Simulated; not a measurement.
# EuP, one cell by several methods

```
Eu P
1.0
     0.00000    2.95807    2.95807
     2.95807    0.00000    2.95807
     2.95807    2.95807    0.00000
Eu P
1 1
Cartesian
  0.0000 0.0000 0.0000
  2.9581 2.9581 2.9581
```

Atom numbers follow the list: Eu1, P2.

Structure from Materials Project entry mp-20300 (possibly hypothetical), not relaxed further.

Where the f shell is localised, expect the real compound to differ from this run without U.

Other magnetic orders may lie lower; this is the state that the run reached.

Spin–orbit coupling is left out, though it moves levels of the heavy atoms by tenths of an eV or more.

All numbers are computed: DFT, PBEsol, PAW with the program's default frozen-core files, scalar-relativistic; DFT, PBEsol, all-electron PAW with datasets made for the crystal, scalar-relativistic; DFT, PBEsol, all-electron LAPW, scalar-relativistic.

For PAW: a Γ-centred 10×10×10 k mesh, Fermi–Dirac smearing of 0.05 eV, cutoff 420 eV, spin-polarised from start moments Eu1 7 μB; the PAW files were made with PBE, and the program remakes their frozen cores for this functional. The crystal-made all-electron datasets (AE datasets) take a cutoff of 280 eV at this cell. LAPW targets a basis error of 0.25 meV/atom. The runs share mesh, smearing and spin set-up. Plane-wave (PAW) pressures include the program's estimate of the Pulay term.

Stress and pressure are positive in compression.

Levels count from the Fermi level.

```csv
quantity,PAW,AE datasets,LAPW
pressure (GPa),-4.40,-4.29,-4.29
moment of the cell (μB),6.231,6.235,6.235
highest filled spin-up level at X (eV),-0.245,-0.249,-0.249
lowest empty spin-up level at X (eV),0.517,0.524,0.524
highest filled spin-up level at W (eV),-0.102,-0.104,-0.104
lowest empty spin-up level at W (eV),3.774,3.784,3.784
highest filled spin-up level at K (eV),-0.243,-0.247,-0.247
lowest empty spin-up level at K (eV),0.093,0.092,0.092
```

PAW's pressure differs from the LAPW value by -0.11 GPa.

Run times: 3 timed runs behind this (inputs of 2 atoms) took 18 to 75 s of wall time each, on one thread (processor not recorded). The program was a development build.
